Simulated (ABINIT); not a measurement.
MgTe:

```
CELL_PARAMETERS angstrom
4.21429 0.00000 0.00000
-2.10715 3.64969 0.00000
0.00000 0.00000 6.86211
ATOMIC_POSITIONS crystal
Te 0.66667 0.33333 0.75000
Te 0.33333 0.66667 0.25000
Mg 0.00000 0.00000 0.00000
Mg 0.00000 0.00000 0.50000
```

The cell comes from a database or a generator and needn't be the stable form of this composition.

Base run:

* Program: ABINIT 10.8.3 (patched build)
* Functional: PBE
* Potentials or basis: JTH PAW PBE v2.0
* Cutoff: 517 eV
* k mesh: 7 × 7 × 4
* Occupations: fermi-dirac, width 0.05 eV
* Spin: no spin polarisation

Its results: band gap on the k mesh 1.05 eV, indirect (least direct gap 1.87 eV); pressure 0.4 GPa.

Q: The run is repeated on the same cell with these changes: functional from PBE to PBEsol. What comes out?

A: Band gap on the k mesh 1.04 eV, indirect (least direct gap 1.81 eV); pressure -1.2 GPa.

PBEsol binds more tightly than PBE, so the same cell stands under less pressure.

Caveats: spin-orbit coupling is left out, which moves the levels of the heavy elements; an odd mesh through Γ misses points on the zone boundary, where band edges often lie (some runs); the PAW data sets were made with another functional, which shifts forces and pressure a little (some runs); the mesh misses the band edges, which the band path finds closer together (some runs).

Wall-clock times with 4 atoms in the input: PBE single point, 41 s; PBEsol band structure, 2.2 min. They ran on one thread of Arm Neoverse V2. Launch command: `abinit run.abi > log 2>&1`. This isn't a like-for-like benchmark. The hosts were shared, so the times are rough.
